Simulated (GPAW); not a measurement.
## TiTeSe in GPAW: convergence with k mesh

The system is TiTeSe.

```
Te Se Ti
1.0
     3.68513    0.00000    0.00000
    -1.84256    3.19141    0.00000
     0.00000    0.00000    6.63475
Te Se Ti
1 1 1
Direct
  0.66667 0.33333 0.25167
  0.33333 0.66667 0.76962
  0.00000 0.00000 0.97872
```

The cell comes from a database or a generator and needn't be the stable form of this composition.

- Program: GPAW 26.7.0
- Task: convergence study
- Functional: PBE
- Potentials or basis: GPAW PAW data sets (gpaw-data 1.2.1)
- Cutoff: 600 eV
- Basis: pw
- k mesh: 2 × 2 × 1
- Occupations: fermi-dirac, width 0.05 eV
- Spin: no spin polarisation

These are the settings of the first run; the series varies k mesh, with any setting tied to it.

Hardware: 1 thread of Arm Neoverse V1 (shared host).

```
     k mesh  energy less the tightest run, at zero smearing (meV/atom)  pressure (GPa)  largest force (eV/Å)  SCF cycles  CPU time (s)  peak memory (GiB)
  2 × 2 × 1                                                     351.08            0.52                 1.078          11           5.3               0.16
  3 × 3 × 2                                                      71.56            0.40                 0.356          11            10               0.16
  4 × 4 × 2                                                      21.38            0.22                 0.275          11            13               0.17
  5 × 5 × 3                                                       7.21            0.22                 0.207          11            18               0.17
  6 × 6 × 3                                                       2.20            0.24                 0.186          11            24               0.18
  8 × 8 × 4                                                      -0.29            0.22                 0.181          11            47               0.21
  9 × 9 × 5                                                      -0.16            0.22                 0.188          11            66               0.23
11 × 11 × 6                                                       0.00            0.21                 0.200          11           110               0.29
```

Against the tightest run, the energy stays within 1 meV/atom from 8 × 8 × 4 on; the pressure stays within 0.1 GPa from 4 × 4 × 2 on. Not settled before the last step: the largest force (to 0.005 eV/Å). Meshes of other sizes hit other points, so gaps and Fermi surfaces needn't settle smoothly. The tightest run that finished is the yardstick and may itself not be fully converged.

Caveat, for the tightest run too: this functional lacks dispersion, which binds the layers, so the pressure and a relaxed spacing across them are unreliable. Spin-orbit coupling is left out, which matters for the levels of Te.
